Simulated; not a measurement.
## Equation of state of BaGaGeH and its gap

A database entry relaxed whole under r2SCAN (P3m1):

```xyz
4
Lattice="4.3297 0.0000 0.0000 -2.1648 3.7496 0.0000 0.0000 0.0000 5.2377" Properties=species:S:1:pos:R:3 pbc="T T T"
Ba    0.0000    0.0000   -0.0117
Ga    2.1648    1.2499    2.8542
Ge    0.0000    2.4997    2.3277
H     2.1648    1.2499    4.5714
```

The cell was scaled uniformly, its shape held, and the atoms relaxed at each volume with plane-wave PAW DFT (r2SCAN, 500 eV, 6×6×6 Γ-centred mesh, fermi-dirac occupations of width 0.020 eV; no spin, no spin-orbit coupling). One row is withheld.

```tsv
volume (Å³/atom)	energy over the lowest (meV/atom)	pressure (GPa)	gap over mesh and path (eV)
19.982	13.4	3.58	0.836
20.408	5.7	2.25	0.814
20.833	1.4	1.06	0.691
21.258	0.0	-0.01	0.571
21.683	1.3	-0.98	0.457
22.108	?	?	?
22.533	11.0	-2.60	0.245
```

**Question.** Fit the pressures of the other rows to the third-order Birch-Murnaghan form.

**Answer.** With f = [(V₀/V)^(2/3) − 1]/2 and P = 3B₀f(1 + 2f)^(5/2)[1 + 3(B₀′ − 4)f/2], least squares gives V₀ = 21.25 Å³ an atom, B₀ = 50.6 GPa and B₀′ = 4.5; the rows miss the fit by less than 0.01 GPa. The slope of the energies differs from these pressures by less than 0.05 GPa.

**Question.** How does the gap move with volume?

**Answer.** It runs from 0.84 eV at the smallest volume to 0.25 eV at the largest, not along one parabola: a band edge changes its place in the zone on the way, so no one slope is given.

**Question.** What does the withheld row hold?

**Answer.** The fit gives -1.83 GPa at 22.108 Å³; the run gave -1.83 GPa and 5.1 meV an atom. Its gap is 0.348 eV.

Caveats: the shape of the cell was held, so B₀ is an upper bound where the axes differ in stiffness; 0 K, fixed nuclei; the symmetry was kept, and this need not be the phase that is stable at 0 K; one mesh for all volumes; r2SCAN gaps lie as a rule under measured ones; pressure is positive in compression.

Time and hardware: 8 timed runs behind this (inputs of 4 atoms) needed 8.1 to 20 s of wall time each (median 17 s), on 2 threads of AMD EPYC 9R45 (Zen 5). Launch command: `dft run input.yaml --threads 2 --pin off --max-ram 5632MiB --backend cpu --events-out ev --progress --plain --runs-dir out`. The hosts were shared with other jobs. The program was a development build.
